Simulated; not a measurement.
## Two states of KCrO2

```
CELL_PARAMETERS angstrom
1.54308 -0.89090 12.09241
-1.54308 0.89090 6.04620
1.54308 2.67271 0.00000
ATOMIC_POSITIONS crystal
K 0.00000 0.00000 0.00000
K 0.50000 0.00000 0.50000
O 0.22410 0.22410 0.00000
O 0.72410 0.22410 0.50000
O 0.27590 0.77590 0.50000
O 0.77590 0.77590 0.00000
Cr 0.00000 0.50000 0.50000
Cr 0.50000 0.50000 0.00000
```

Method: r2SCAN, with U_eff = 4.97 eV on Cr d (atomic projectors); PAW, plane waves to 500 eV, 4×7×6 Γ-centred mesh, gaussian occupations (width 0.0216 eV), atoms fixed.

State A: Cr7 up, Cr8 up (collinear spin). State B: Cr7 up, Cr8 down (collinear spin).

Task: Compare the two self-consistent states.

Result: State A is lower by 4.7 meV an atom at zero smearing.

```json
{"state": "A", "free energy (meV/atom)": "0.0", "largest moment in a small sphere (μB)": "2.67", "net moment (μB/cell)": "6.00", "gap on mesh (eV)": "3.20", "pressure (GPa)": "-0.9", "largest force (eV/Å)": "0.06"}
{"state": "B", "free energy (meV/atom)": "4.7", "largest moment in a small sphere (μB)": "2.63", "net moment (μB/cell)": "0.00", "gap on mesh (eV)": "3.56", "pressure (GPa)": "-1.2", "largest force (eV/Å)": "0.04"}
```

Origin: a database entry at a rescaled volume. Caveats: an odd or shifted mesh can miss the band edges, so this level's true gap may be smaller.

Of two timed runs behind this (inputs of 8 atoms), the shorter took 96 s of wall time and the longer 2.7 min, on one thread (processor not recorded). The program was a development build.
